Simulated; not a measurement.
MoSe2, 12 atoms in the cell. The cell holds a slab with vacuum, 12 atoms: a = 3.321 Å, b = 3.321 Å, c = 36.044 Å, α = 90.00°, β = 90.00°, γ = 120.00°. 

* Program: an electronic-structure code
* Task: band structure
* Functional: r2SCAN
* Potentials or basis: built-in PAW
* Cutoff: 500 eV (not typed: the program's choice for these potentials)
* k mesh: 9 × 9 × 1
* Occupations: fermi-dirac, width 0.05 eV
* Spin: no spin polarisation
* Path: [["G", "M", "K", "G", "A", "L", "H", "A"], ["L", "M"], ["K", "H"]]
* Points for each segment of the path: 10

Potentials or basis: built-in PAW.

Command:

```bash
$ dft run input.yaml --threads 4 --pin off --max-ram 11264MiB --backend cpu --events-out ev --progress --plain --runs-dir out
```

Hardware: 4 threads of Arm Neoverse V2, with other jobs on the host.

**Question.** How long does it take, and how much memory?

**Answer.** Run time: 120 s on 4 threads of Arm Neoverse V2 (shared host), peak memory 3.4 GiB. Counts: scf iterations 10, plane waves 8591, k points 12, bands 122.
